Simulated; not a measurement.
# MgAu: energy against volume and a worked fit

It takes space group Pm-3m (No. 221, cubic). Conventional cell: a = 3.259 Å, b = 3.259 Å, c = 3.259 Å, α = 90.00°, β = 90.00°, γ = 90.00°. Au (site symmetry m-3m) is surrounded by 8 Mg at 2.82 Å. Mg (site symmetry m-3m) is surrounded by 8 Au at 2.82 Å.

The cell was scaled at fixed shape and fractions and run with an electronic-structure code, all-electron LAPW, scalar-relativistic; LDA, k mesh 8 × 8 × 8 on the cell of 2 atoms, fermi-dirac occupations of 0.05 eV, no spin polarisation, no spin-orbit coupling. Energies are those that the program minimises, any entropy of the smearing included. For a metal such a mesh isn't converged to the digits shown.

| V (Å³/atom) | energy over the lowest row (meV/atom) |
| --- | --- |
| 16.2686 | 4.18 |
| 16.6148 | 0.00 |
| 16.9609 | 0.56 |
| 17.3071 | 5.32 |
| 17.6532 | 13.78 |
| 17.9993 | ? |
| 18.3455 | 40.15 |

Task: Fit the third-order Birch-Murnaghan form, give V0, B0 and B′, and predict the energy left open.

Result: With y = (V0/V)^(2/3), E = E0 + (9 V0 B0/16) [(y - 1)³ B′ + (y - 1)² (6 - 4y)]. Least squares through the rows shown give V0 = 16.7427 Å³/atom, E0 = -0.31 meV, B0 = 101.3 GPa (1 eV/Å³ = 160.218 GPa) and B′ = 4.96, with a largest miss of 0.01 meV. At V = 17.9993 the form with these constants gives 25.51 meV; the run gave 25.52 meV an atom.

Time and hardware: the LDA equation of state behind this (2 atoms in its input) took 51 s of wall time on one thread of Arm Neoverse V2. The host was shared, so the time is rough. The program was a development build.
